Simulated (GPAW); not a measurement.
The system is GaN.

```
Ga N
1.0
     3.18000    0.00000    0.00000
    -1.59000    2.75396    0.00000
     0.00000    0.00000    5.16600
Ga N
2 2
Direct
  0.66667 0.33333 0.50000
  0.33333 0.66667 0.00000
  0.66667 0.33333 0.87500
  0.33333 0.66667 0.37500
```

| Quantity | Value |
| --- | --- |
| Program | GPAW 26.7.0 |
| Task | relaxation of cell and atoms |
| Functional | BLYP |
| Dispersion | D3 |
| Potentials or basis | PAW data sets generated in the run's folder for this functional |
| Cutoff | 800 eV |
| Basis | pw |
| k mesh | 7 × 7 × 4 |
| Occupations | fermi-dirac, width 0.05 eV |
| Spin | no spin polarisation |

At the start: pressure 13.6 GPa; volume 11.31 Å³/atom.

Question: Where does the relaxation end?

Answer: Over 10 steps the energy falls by 33.2 meV/atom and the volume is 12.04 Å³/atom (+6.5 %); space group P6_3mc (No. 186, to 0.05 Å).

Step by step:
| step | energy change (eV) | largest force (eV/Å) | pressure (GPa) | volume (Å³) |
| --- | --- | --- | --- | --- |
| 1 | 0.0000 | 0.1362 | 13.65 | 45.24 |
| 2 | -0.0394 | 0.0538 | 11.13 | 45.71 |
| 3 | -0.1294 | 0.1123 | 1.24 | 47.88 |
| 4 | -0.1320 | 0.0783 | 0.17 | 48.15 |
| 5 | -0.1326 | 0.0360 | -0.13 | 48.22 |
| 6 | -0.1327 | 0.0057 | -0.11 | 48.22 |
| 7 | -0.1327 | 0.0049 | -0.04 | 48.20 |
| 8 | -0.1327 | 0.0115 | 0.04 | 48.18 |
| 9 | -0.1327 | 0.0115 | 0.08 | 48.17 |
| 10 | -0.1327 | 0.0053 | 0.05 | 48.17 |

Final structure:
```
Ga N
1.0
     3.23969    0.00000    0.00000
    -1.61984    2.80565    0.00000
     0.00000    0.00000    5.30004
Ga N
2 2
Direct
  0.66667 0.33333 0.49988
  0.33333 0.66667 0.99988
  0.66667 0.33333 0.87516
  0.33333 0.66667 0.37515
```

Caveat: the data sets keep Ga 3d, Li 1s and Be 1s frozen, and some such compounds lay over 1.5 % in volume off other programs; the real-space grid changes only in steps as the cell moves.

The BLYP+D3 cell relaxation behind this (4 atoms in its input) took 2.1 min of wall time on one thread of Intel Xeon Platinum 8488C (Sapphire Rapids). The host was shared with other jobs, which can slow a run.
